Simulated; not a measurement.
## LiPt: strain and displacement

```
CELL_PARAMETERS angstrom
2.72800 0.00000 0.00000
-1.36400 2.36252 0.00000
0.00000 0.00000 4.22600
ATOMIC_POSITIONS crystal
Li 0.00000 0.00000 0.50000
Pt 0.66667 0.33333 0.00000
```

Atoms are numbered in the order listed.

Conventional cell: a = 2.728 Å, b = 2.728 Å, c = 4.226 Å, α = 90.00°, β = 90.00°, γ = 120.00°. Li (atom 1) has 6 Pt at 2.64 Å and 6 Li at 2.73 Å as nearest neighbours. Pt (atom 2) has 6 Li at 2.64 Å and 6 Pt at 2.73 Å as nearest neighbours.

The cell is COD entry 1523302, as deposited and not checked against the literature; nothing was relaxed.

Spin polarisation is left out, and whether a magnetic state lies lower isn't shown here.

No spin–orbit coupling, which matters for the heavy atoms here.

The calculation used an electronic-structure code, DFT, PBE, all-electron PAW with datasets made for the crystal, scalar-relativistic.

Sampling and basis: a Γ-centred 17×17×10 k mesh, Fermi–Dirac smearing of 0.03 eV, cutoff 260 eV (chosen by the program for this cell), no spin polarisation.

The unchanged cell is at 3.40 GPa.

In a metal, stresses and small energies carry noise from the k mesh.

x, y and z are the Cartesian axes of the cell as listed; fractional coordinates follow a strain, and an engineering shear is twice the off-diagonal strain component.

Problem. One change gave: energy change +2 meV/atom; stress change (xx, yy, zz, yz, xz, xy) 0.02, 0.11, 0.07, 0.37, 0.37, 1.55 GPa, compression positive; change of the force on Li1 (-0.020, 0.000, -0.002) eV/Å. Which change was it?
A. xy engineering shear strain of +4 %
B. atom 2 (Pt) moved by (0.1414, 0.1414, 0.0000) Å
C. equal xy, yz and zx engineering shear strains of -1.5 %

Solution. C. For xy engineering shear strain of +4 %: energy change +7 meV/atom; stress change (xx, yy, zz, yz, xz, xy) 0.24, 0.71, -0.02, 0.00, 0.00, -4.23 GPa, compression positive; change of the force on Pt2 (-0.055, 0.001, 0.000) eV/Å. For atom 2 (Pt) moved by (0.1414, 0.1414, 0.0000) Å: energy change +8 meV/atom; stress change (xx, yy, zz, yz, xz, xy) -1.27, 1.04, 0.80, 0.00, 0.00, -1.22 GPa, compression positive; change of the force on Pt2 (-0.081, -0.135, 0.000) eV/Å.

Problem. What force constant does this one finite step give for Pt2 along its displacement (all its periodic images move with it)?

Solution. k = −ΔF·u/|u|² = 0.76 eV/Å², so the force pulls the atom back.

Cost: 4 timed runs behind this (inputs of 2 atoms) needed 66 s to 5.2 min of wall time each, on one thread of Arm Neoverse N1 (where recorded). Some hosts were shared with other jobs. The program was a development build.
